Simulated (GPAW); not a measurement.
CuO:

```
CELL_PARAMETERS angstrom
2.87950 0.00000 0.00000
0.03907 2.87928 0.00000
0.01750 0.01724 5.17634
ATOMIC_POSITIONS crystal
Cu 0.00000 0.50000 0.00000
Cu 0.50000 0.00000 0.50000
O 0.99842 0.00167 0.74989
O 0.00158 0.99833 0.25011
```

The cell comes from a database or a generator and needn't be the stable form of this composition.

Base run:

* Program: GPAW 26.7.0
* Functional: LDA
* Potentials or basis: the program's PAW data sets (release 1.2.1) made for this functional
* Cutoff: 600 eV
* Basis: pw
* k mesh: 7 × 7 × 4
* Occupations: fermi-dirac, width 0.05 eV
* Spin: no spin polarisation

Its results: pressure -10.8 GPa; largest force 0.015 eV/Å.

The run is repeated on the same cell with these changes: cutoff from 600 eV to 800 eV; k mesh from 7 × 7 × 4 to 6 × 6 × 4. What comes out?

Pressure -7.0 GPa; largest force 0.015 eV/Å.

Caveats: some runs use coarse meshes; the run has no spin polarisation; the cutoff is short for stress and forces, so pressures can be off by a GPa or more (some runs).

Not every run made on this cell is shown here.

Wall times with 4 atoms in the input: LDA single point, 1.8 min on one thread of Arm Neoverse V2; LDA band structure, 2.8 min on one thread of Arm Neoverse V1. Each time covers all that its run computed. The hosts were shared with other jobs, which can slow a run.
